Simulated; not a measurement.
CaIrO3:

```xyz
10
Lattice="1.5733 -4.9345 0.0000 1.5733 4.9345 0.0000 0.0000 0.0000 7.3019" Properties=species:S:1:pos:R:3 pbc="T T T"
Ir    0.0000    0.0000    0.0000
Ir    0.0000    0.0000    3.6509
Ca    1.5733   -2.4692    1.8255
Ca    1.5733    2.4692    5.4764
O     1.5733   -1.2593    4.0197
O     1.5733    1.2593    0.3687
O     1.5733    1.2593    3.2822
O     1.5733   -1.2593    6.9332
O     1.5733    4.1884    1.8255
O     1.5733   -4.1884    5.4764
```

```yaml
Program: an electronic-structure code
Task: relaxation of cell and atoms
Functional: PBE
Potentials_or_basis: built-in PAW
Cutoff: "420 eV (not typed: the program's choice for these potentials)"
k_mesh: 9 × 9 × 4
Occupations: fermi-dirac, width 0.05 eV
Spin: no spin polarisation
```

At the start: volume 11.34 Å³/atom.

**Question.** Where does the relaxation end?

**Answer.** It ends after 9 steps and the volume is 11.58 Å³/atom (+2.2 %); space group Cmcm (No. 63, to 0.05 Å).

Step by step:
```tsv
step	energy change (eV)	largest force (eV/Å)	volume (Å³)
1	0.0000	0.1150	113.38
2	-0.0303	0.1326	115.92
3	-0.0419	0.0295	115.75
4	-0.0426	0.0166	115.66
5	-0.0425	0.0269	115.69
6	-0.0425	0.0024	115.71
7	-0.0535	0.0032	115.71
8	-0.0532	0.0018	115.82
9	-0.0536	0.0018	115.82
```

Final structure:
```
CELL_PARAMETERS angstrom
1.60459 -4.92414 0.00000
1.60459 4.92414 0.00000
0.00000 0.00000 7.32909
ATOMIC_POSITIONS crystal
Ir 0.00000 0.00000 0.00000
Ir 0.00000 0.00000 0.50000
Ca 0.75088 0.24912 0.25000
Ca 0.24912 0.75088 0.75000
O 0.62562 0.37438 0.54884
O 0.37438 0.62562 0.04884
O 0.37438 0.62562 0.45116
O 0.62562 0.37438 0.95116
O 0.07640 0.92360 0.25000
O 0.92360 0.07640 0.75000
```

The cell as given is a measured one (11.34 Å³/atom); PBE puts the equilibrium volume +2.2 % from it, thermal expansion not counted.

Caveat: the plane-wave basis is chosen anew once the cell has moved, so the energies of steps on either side of that aren't comparable; the pressure holds a Pulay correction of +0.6 GPa for the finite cutoff.

Timing: the PBE cell relaxation behind this (10 atoms in its input) took 69 s on 4 threads of Arm Neoverse V2, with a peak memory of 0.7 GiB. Command: `dft run input.yaml --threads 4 --pin off --max-ram 11264MiB --backend cpu --events-out ev --progress --plain --runs-dir out`. The host was shared, so the time is rough. The program was a development build.
